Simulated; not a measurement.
Orbital-resolved density of states of AgCl

```xyz
4
Lattice="3.9269 0.0000 0.0000 0.0000 4.0030 0.0000 -0.5492 0.0000 5.5724" Properties=species:S:1:pos:R:3 pbc="T T T"
Ag    0.6029    1.0008    1.2152
Ag    2.7749    3.0023    4.3572
Cl    2.6347    3.0023    1.4631
Cl    0.7430    1.0008    4.1093
```

Atoms are numbered in the order listed.

Structure from Materials Project entry mp-570687 (possibly hypothetical), not relaxed further.

These are results of an electronic-structure code, DFT, r2SCAN, all-electron LAPW, scalar-relativistic, not measurements.

Numerical set-up: a Γ-centred 8×8×6 k mesh, Fermi–Dirac smearing of 0.03 eV, basis error target 0.5 meV/atom, no spin polarisation.

States per eV for one atom of each kind, in 0.4 eV bins named by their centres, from the valence-band top, projected on a minimal set of Löwdin-orthogonalised atomic shells; orbitals are real harmonics on the Cartesian axes, equal curves share a column, and empty bins are left out, as is all above 7.8 eV, near the top of the computed bands.

Ag1 4d:

```
# E all dz2 dxz dyz dx2-y2 dxy
-4.8 0.13 0.01 0.03 0.04 0.04 0.01
-4.4 0.63 0.19 0.09 0.09 0.09 0.17
-4.0 1.42 0.51 0.12 0.10 0.10 0.59
-3.6 1.56 0.52 0.14 0.16 0.16 0.59
-3.2 0.88 0.24 0.12 0.16 0.16 0.20
-2.8 0.27 0.04 0.06 0.07 0.07 0.03
-2.4 4.73 0.18 1.72 1.94 0.71 0.18
-2.0 7.44 1.02 1.55 1.20 2.94 0.73
-1.6 3.34 0.52 0.69 0.94 0.59 0.59
-1.2 1.88 0.60 0.31 0.23 0.10 0.64
-0.8 1.39 0.61 0.10 0.05 0.03 0.60
-0.4 1.09 0.47 0.03 0.02 0.01 0.56
0.0 0.09 0.03 0.00 0.00 0.00 0.05
3.6 0.01 0.00 0.00 0.00 0.00 0.00
4.0 0.01 0.00 0.00 0.00 0.00 0.00
4.4 0.01 0.00 0.00 0.00 0.00 0.00
4.8 0.01 0.00 0.00 0.00 0.00 0.00
```

Cl3 3p:

```
# E all pz px py
-4.8 0.54 0.17 0.19 0.18
-4.4 2.13 0.70 0.73 0.70
-4.0 2.51 0.78 0.85 0.87
-3.6 2.47 0.78 0.79 0.90
-3.2 1.41 0.52 0.47 0.42
-2.8 0.31 0.16 0.08 0.06
-2.4 0.25 0.10 0.08 0.07
-2.0 0.40 0.10 0.18 0.13
-1.6 0.78 0.23 0.26 0.29
-1.2 1.01 0.39 0.31 0.31
-0.8 1.05 0.39 0.34 0.33
-0.4 1.02 0.33 0.34 0.35
0.0 0.09 0.02 0.03 0.04
2.0 0.01 0.00 0.00 0.00
2.4 0.01 0.00 0.00 0.00
2.8 0.02 0.01 0.01 0.01
3.2 0.04 0.02 0.01 0.01
3.6 0.08 0.03 0.03 0.02
4.0 0.14 0.04 0.06 0.04
4.4 0.17 0.06 0.07 0.05
4.8 0.12 0.04 0.03 0.05
5.2 0.09 0.03 0.03 0.04
5.6 0.03 0.01 0.01 0.01
6.0 0.01 0.00 0.00 0.00
6.4 0.03 0.01 0.01 0.01
6.8 0.03 0.01 0.01 0.01
7.2 0.03 0.01 0.01 0.01
7.6 0.02 0.01 0.01 0.01
```

Ag1 5s:

```
# E all
-4.8 0.14
-4.4 0.33
-4.0 0.09
-3.6 0.04
-3.2 0.02
-2.4 0.01
-2.0 0.04
-1.6 0.08
-1.2 0.04
-0.8 0.03
-0.4 0.01
1.6 0.01
2.0 0.03
2.4 0.05
2.8 0.08
3.2 0.15
3.6 0.39
4.0 0.64
4.4 0.78
4.8 0.60
5.2 0.46
5.6 0.14
6.0 0.02
6.4 0.11
6.8 0.10
7.2 0.06
7.6 0.03
```

The run behind this (4 atoms in its input) took 1.7 min of wall time on one thread of Arm Neoverse V2. The command was `dft run input.yaml --threads 1 --pin off --max-ram 4096MiB --backend cpu --events-out ev --progress --plain --runs-dir out`. The host was shared, and the program was a development build.
